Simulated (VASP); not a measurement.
# Te3As2 (Kalgoorlieite) under changes of volume

One of the cells (29.022 Å³/atom); the others are scaled copies at fixed shape and fractional positions:

```xyz
10
Lattice="7.2262 -2.0233 0.0000 7.2262 2.0233 0.0000 -0.8870 0.0000 9.9250" Properties=species:S:1:pos:R:3 pbc="T T T"
Te    8.1859    0.0000    9.5727
Te    5.3795    0.0000    0.3523
Te    2.6265    0.0000    6.5604
Te   10.9389    0.0000    3.3646
Te   13.4021    0.0000    7.0785
Te    0.1633    0.0000    2.8465
As    5.0925    0.0000    5.5520
As    8.4728    0.0000    4.3730
As   10.7622    0.0000    8.5276
As    2.8032    0.0000    1.3974
```

| Quantity | Value |
| --- | --- |
| Program | VASP 6.6.1 |
| Functional | PBEsol |
| Potentials or basis | VASP PAW PBE potentials, release 64 (Te, As) |
| Cutoff | 520 eV |
| k mesh | 7 × 7 × 3 |
| Occupations | fermi-dirac, width 0.05 eV |
| Spin | no spin polarisation |

| volume (Å³/atom) | energy over the lowest point (meV/atom) | pressure (GPa) | gap on the mesh (eV) | largest force (eV/Å) |
| --- | --- | --- | --- | --- |
| 26.745 | 13.80 | 3.4 | 0.34 | 0.677 |
| 27.314 | ? | ? | ? | ? |
| 27.884 | 0.00 | 0.6 | 0.39 | 0.343 |
| 29.022 | 4.16 | -1.7 | 0.44 | 0.168 |
| 29.591 | 11.85 | -2.6 | 0.45 | 0.288 |
| 30.160 | 22.76 | -3.5 | 0.46 | 0.418 |

Task: What does the run at 27.314 Å³/atom give?

Result: Energy over the lowest point 4.40 meV/atom; pressure 1.9 GPa; gap on the mesh 0.37 eV; largest force 0.504 eV/Å.

Worked out: A Birch-Murnaghan fit of order 3 (a polynomial in V^(-2/3)) to the other rows has its minimum at 28.16 Å³/atom with B0 = V·E''(V) = 59 GPa and B' = 4.4 at fixed shape and positions, which overstates the stiffness. It gives 4.41 meV/atom at 27.314 Å³/atom, against the run's 4.40, and -dE/dV = 1.9 GPa, against 1.9. A parabola through the other rows of the gap, of slope 1.34 eV per unit of ln V there, gives 0.37 eV, against the run's 0.37.

Energies are extrapolated to zero smearing.

Caveats: the PAW data sets were made with another functional, which shifts forces and pressure a little; spin-orbit coupling is left out, which moves the levels of the heavy elements; an odd mesh through Γ misses points on the zone boundary, where band edges often lie.

Time and hardware: 6 timed runs behind this (PBEsol equation of state; inputs of 10 atoms) took 2 to 2.6 min of wall time each (median 2.4 min), on 4 MPI ranks of AMD EPYC 9R45 (Zen 5). Launch command: `mpirun -np 4 vasp_std > vasp.out`. The hosts were shared with other jobs, which can slow a run.
